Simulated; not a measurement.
## Choice of functional: LaSe

```yaml
crystal:
  lattice:
    - [0.00000, 3.05145, 3.05145]
    - [3.05145, 0.00000, 3.05145]
    - [3.05145, 3.05145, 0.00000]
  atoms:
    - { symbol: La, position: [0.00000, 0.00000, 0.00000] }
    - { symbol: Se, position: [0.50000, 0.50000, 0.50000] }
```

Atoms are numbered in the order listed.

The cell is the one relaxed in the Materials Project (mp-1161), not relaxed further here; entries there can be hypothetical.

Spin–orbit coupling is left out, though it moves levels of the heavy atoms by tenths of an eV or more.

One fixed cell is solved with several functionals by full-potential LAPW, scalar-relativistically. A positive pressure means that the functional wants a larger cell.

Numerical set-up: a Γ-centred 12×12×12 k mesh, Fermi–Dirac smearing of 0.08 eV, basis error target 0.5 meV/atom, no spin polarisation.

```tsv
setting	P (GPa)	lowest level at Γ above −25 eV, from the valence-band top or, without a gap, the Fermi level (eV)
r²SCAN	0.19	?
LDA	-4.43	-16.81
PBEsol	?	-16.82
PBE	0.17	-16.90
```

Question: Fill in "lowest level at Γ above −25 eV, from the valence-band top or, without a gap, the Fermi level (eV)" for the row "r²SCAN".

Answer: -17.83.

Question: What belongs in the row "PBEsol", column "P (GPa)"?

Answer: -2.85.

Cost: 4 timed runs behind this (inputs of 2 atoms) needed 22 to 37 s of wall time each, on one thread (processor not recorded). The program was a development build.
